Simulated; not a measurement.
**ZrB: one contact scaled**

An exercise on one series of results from a longer session: the logs are not shown, and one member is left open.

Computed with an electronic-structure code (DFT, PBE, PAW with the program's default frozen-core files, scalar-relativistic, unless a step's input says otherwise).

## The structure to begin with

The structure is cubic, space group Fm-3m (No. 225). The conventional cell has a = 4.650 Å, b = 4.650 Å, c = 4.650 Å, α = 90.00°, β = 90.00°, γ = 90.00°. Around Zr (site symmetry m-3m) lie 6 B at 2.33 Å. Around B (site symmetry m-3m) lie 6 Zr at 2.33 Å.

Coordinates:

```cif
data_structure
_symmetry_space_group_name_H-M 'P 1'
_symmetry_Int_Tables_number 1
_cell_length_a 3.2880
_cell_length_b 3.2880
_cell_length_c 3.2880
_cell_angle_alpha 60.000
_cell_angle_beta 60.000
_cell_angle_gamma 60.000
_cell_volume 25.14
loop_
_atom_site_label
_atom_site_type_symbol
_atom_site_fract_x
_atom_site_fract_y
_atom_site_fract_z
_atom_site_occupancy
Zr1 Zr 0.00000 0.00000 0.00000 1
B1 B 0.50000 0.50000 0.50000 1
```

Atoms are numbered in the order of the input: Zr1, B2.

The first run:

File input.yaml:

```yaml
crystal:
  lattice:
    - [0.0, 2.325, 2.325]
    - [2.325, 0.0, 2.325]
    - [2.325, 2.325, 0.0]
  atoms:
    - { symbol: Zr, position: [0.0, 0.0, 0.0] }
    - { symbol: B, position: [0.5, 0.5, 0.5] }
kpoints:
  mp_grid: { grid: [11, 11, 11] }
scf:
  occupations: { method: fermi_dirac, width: 0.05 }
hamiltonian:
  xc: pbe
  pseudopotentials: { kind: paw }
output:
  forces: true
  stress: true
  eigenvalues: true
  populations: true
```

The run is started by

```sh
dft run input.yaml --threads 1 --pin off --max-ram 2048MiB --backend cpu --events-out ev --progress --plain --runs-dir out
```

Steps of the session up to this table: Shortest bond scaled by 1, PAW; Shortest bond scaled by 1.1, PAW; Shortest bond scaled by 0.88, PAW; Shortest bond scaled by 0.76, PAW; Shortest bond scaled by 0.58, PAW; Shortest bond scaled by 0.58, PAW (cutoff 800 eV).

One table of the session follows, with a row left open; its other results are not shown here.

| method | length (Å) | F from the given length (eV/cell) | force along the bond (eV/Å) | pressure (GPa) | largest force (eV/Å) |
| --- | --- | --- | --- | --- | --- |
| PAW | 1.349 | 11.599 | 41.192 | 118.17 | 41.192 |
| PAW | 1.767 | ? | ? | ? | ? |
| PAW | 2.046 | 0.452 | 3.634 | 39.41 | 3.634 |
| PAW | 2.325 | 0.000 | 0.000 | 34.85 | 0.000 |
| PAW | 2.558 | 0.301 | -2.835 | 37.96 | 2.836 |
| PAW (cutoff 800 eV) | 1.349 | – | 41.176 | 118.12 | 41.176 |

**Question.** Estimate the row for PAW, 1.767.

The run gave: F from the given length (eV/cell): 2.279; force along the bond (eV/Å): 10.369; pressure (GPa): 53.49; largest force (eV/Å): 10.369.

Time and hardware: 6 timed runs behind this (inputs of 2 atoms) needed 1.7 to 12 s of wall time each (median 5.6 s), on one thread of Arm Neoverse V1. The hosts were shared, so the times are rough. The program was a development build.
